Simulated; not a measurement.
TiNi:

```
Ni Ti
1.0
     2.88370    0.00000    0.00000
     0.00000    4.10620    0.00000
    -0.64457    0.00000    4.62268
Ni Ti
2 2
Direct
  0.03870 0.75000 0.17480
  0.96130 0.25000 0.82520
  0.58870 0.25000 0.28160
  0.41130 0.75000 0.71840
```

A run of the program on this cell left the log below. Logs are shortened: lines on timing, memory, paths and dates and some standing lists are left out, and cuts for length are marked.

```text
Warning: RAYON_NUM_THREADS=4 ignored (pool sized by the plan → 4); use --threads N
LAPW: plane waves up to 8.465 Å⁻¹, error target 2.0e-3 eV per atom; small_component_spin mean_spin; Ti in spheres of 1.243 Å, 12 of its electrons in bands, Dirac shells []; Ni in spheres of 1.271 Å, 18 of its electrons in bands, Dirac shells [] (how accurate: hamiltonian.pseudopotentials.lapw.basis_error, Limitations)
Engine: dft, aarch64-unknown-linux-gnu
Pseudopotentials: kind: all_electron
Pseudopotential: Ni, LAPW, valence charge 18, lapw/all_electron/scalar/gaussian/Ni, Koelling and Harmon's equation, gaussian nucleus
Pseudopotential: Ti, LAPW, valence charge 12, lapw/all_electron/scalar/gaussian/Ti, Koelling and Harmon's equation, gaussian nucleus
Functional definition: SPW92
  exchange = slater_x
  correlation = pw_c
Crystal: 4 atoms, lattice volume = 54.737 Å³
Basis set: ecut = 273.03415055910216 eV, 559 PW (Γ), exchange–correlation at level 2
Bands: 39, of which v1, the nominal top of the filled ones, is band 30 counted from 1 (29 counted from 0)
Symmetry: 4 space group operations
Space group: P21/m (ITA 11), of the structure as read, at distance tolerance 3.8e-5 Å
Magnetic group: BNS 11.50 (UNI 57), of the structure as read, at distance tolerance 3.8e-5 Å
k-points: 112 of 378
Non-local potential: Ni, projectors of the file, none
[... 27 lines left out ...]
Magnetization: 0.0000 μB (30.0000 up, 30.0000 down)
Absolute magnetization: 0.0000 μB (∫|ρ↑−ρ↓|)
Spin contamination: 0.0000 ħ² per cell (⟨S²⟩ above its minimum at these occupations)
Per-site moments (μB) at R_I (Å): [(2.2778109354248954e-7, 1.271366642508411), (2.2778109354248954e-7, 1.271366642508411), (3.653654463420253e-7, 1.2434728556163908), (3.653654463420253e-7, 1.2434728556163908)]
Free energy (F): -129002.972333 eV
Harris-Foulkes:  -129002.972333 eV  (|F-HF|=8.15e-10)
Internal energy: -129002.943242 eV  (E = F + TS)
E sigma→0 (E₀):  -129002.957788 eV
Entropy (-TS):   -0.029091 eV (-7.273 meV/atom)
Fermi energy:    15.812589 eV
--- Per-component energies (eV) ---
  E_band       = -914.724026
  E_kinetic    = 130701.829529
  E_xc         = -5521.016588
  E_electrostatic = -254183.756183  (all electrons and nuclei)
  E_smearing   = -0.029091  (= −TS)
  E_closure    = 0.000000  (closes the sum)
  E_atoms      = -128969.815389  (free atoms, spherical and without spin; not in F)
  Σ components = -129002.972333   (vs F -129002.972333, Δ=0.00e0)
  Basis errors (estimates in eV, not in F): energy 5.2e-4 per atom: plane waves 4.2e-4 (2.3e-4 summed), levels above the bands 2.0e-32, relativity 5.6e-9, radial functions 9.8e-5, core shells 1.9e-6; eigenvalues (radial functions only) 2.0e-6; not estimated: angular momenta, meshes, grids; target (lapw.basis_error) 2.0e-3; muffin-tin radii Ti 1.243 Å, Ni 1.271 Å
--- Forces (eV/Å), atoms counted from 1 ---
  atom   1  Ni     0.09199146     0.00000000    -0.16087163
  atom   2  Ni    -0.09199146     0.00000000     0.16087163
  atom   3  Ti    -0.01150073     0.00000000    -0.10974410
  atom   4  Ti     0.01150073     0.00000000     0.10974410
  max |Σ_I F_I| component: 0.00e0 eV/Å
--- Stress (GPa, compression-positive) ---
       -9.604362       0.000000      -0.867225
        0.000000     -13.023729       0.000000
       -0.867225       0.000000     -11.286798
  P = ⅓ Tr σ = -11.3050 GPa (-113.050 kbar)
--- Band table (eV; the first three rows and the last of 224) ---
  k-point 0 ↑: bands = ["-86.8667", "-86.8606", "-47.7568", "-47.7156", "-47.6911", "-47.6685", "-47.6271", "-47.6214", "-40.6530", "-40.6097", "-17.2903", "-17.2634", "-17.1263", "-17.0788", "-17.0112", "-17.0077", "8.2272", "11.7016", "12.0593", "12.1455", "12.2693", "13.3476", "13.6608", "13.6935", "13.9264", "14.1789", "14.2801", "14.4231", "15.4617", "15.9881", "16.1053", "16.1929", "17.0909", "17.9222", "17.9371", "18.1514", "18.2897", "18.5535", "18.5881"]
  k-point 1 ↑: bands = ["-86.8667", "-86.8606", "-47.7567", "-47.7157", "-47.6910", "-47.6688", "-47.6271", "-47.6214", "-40.6508", "-40.6115", "-17.2833", "-17.2540", "-17.1335", "-17.0913", "-17.0139", "-17.0052", "8.4459", "11.6761", "12.0144", "12.2405", "12.2682", "13.3437", "13.5378", "13.7301", "13.9277", "14.1145", "14.1524", "14.3433", "15.3220", "15.9669", "16.1195", "16.1655", "16.7051", "17.8993", "17.9836", "18.1666", "18.2805", "18.4135", "19.0439"]
  k-point 2 ↑: bands = ["-86.8666", "-86.8606", "-47.7566", "-47.7158", "-47.6909", "-47.6693", "-47.6271", "-47.6214", "-40.6456", "-40.6157", "-17.2669", "-17.2287", "-17.1504", "-17.1233", "-17.0158", "-17.0034", "9.0567", "11.1310", "12.1484", "12.3217", "12.4896", "13.2557", "13.3343", "13.7286", "13.8166", "13.9335", "14.0911", "14.2050", "15.1694", "15.9637", "16.0535", "16.1572", "16.4153", "17.4664", "17.9024", "18.0895", "18.3266", "18.4182", "20.2475"]
  k-point 111 ↓: bands = ["-86.8629", "-86.8616", "-47.7438", "-47.7358", "-47.6753", "-47.6717", "-47.6454", "-47.6441", "-40.5886", "-40.5816", "-17.4026", "-17.3959", "-17.2149", "-17.1943", "-17.1003", "-17.0782", "11.6728", "11.9879", "12.5337", "12.5673", "13.0384", "13.1094", "13.3474", "13.4201", "13.6913", "13.9269", "14.6197", "14.6690", "15.3399", "15.4223", "15.7780", "16.1757", "16.7351", "17.1396", "18.1409", "18.3472", "18.5186", "18.9009", "20.7182"]
```

Question: Write the input and the command behind it.

Answer: Band structure with LDA, collinear spin, ferromagnetic start. The files as run (others can give the same):

input.yaml
```yaml
crystal:
  lattice:
    - [2.8837, 0.0, 0.0]
    - [0.0, 4.1062, 0.0]
    - [-0.6445746915, 0.0, 4.6226773873]
  atoms:
    - { symbol: Ni, position: [0.0387, 0.75, 0.1748], spin: 1.0 }
    - { symbol: Ni, position: [0.9613, 0.25, 0.8252], spin: 1.0 }
    - { symbol: Ti, position: [0.5887, 0.25, 0.2816], spin: 1.0 }
    - { symbol: Ti, position: [0.4113, 0.75, 0.7184], spin: 1.0 }
kpoints:
  mp_grid: { grid: [9, 7, 6] }
  band_path:
    path:
      - [0.0, 0.0, 0.0]
      - [0.0, 0.0, 0.5]
      - [-0.466229734, 0.0, 0.6042132978]
      - [-0.5, 0.0, 0.5]
      - [-0.5, 0.5, 0.5]
      - [-0.533770266, 0.5, 0.3957867022]
      - [-0.5, 0.5, 0.0]
      - [-0.5, 0.0, 0.0]
    npoints: 10
scf:
  occupations: { method: fermi_dirac, width: 0.05 }
hamiltonian:
  xc: lda
  pseudopotentials: { kind: all_electron, lapw: { basis_error: 0.002 } }
magnetization:
  spin_polarized: true
output:
  forces: true
  stress: true
  eigenvalues: true
```

Potentials or basis: all-electron LAPW, scalar-relativistic.
The run is started by
```sh
$ dft run input.yaml --threads 4 --pin off --max-ram 12288MiB --backend cpu --events-out ev --progress --plain --runs-dir out
```

Caveat: the starting moments weren't kept.

The LDA band structure behind this (4 atoms in its input) took 42 s on 4 threads of Arm Neoverse V2, with a peak memory of 1.2 GiB. The host was shared, so the time is rough. The program was a development build.
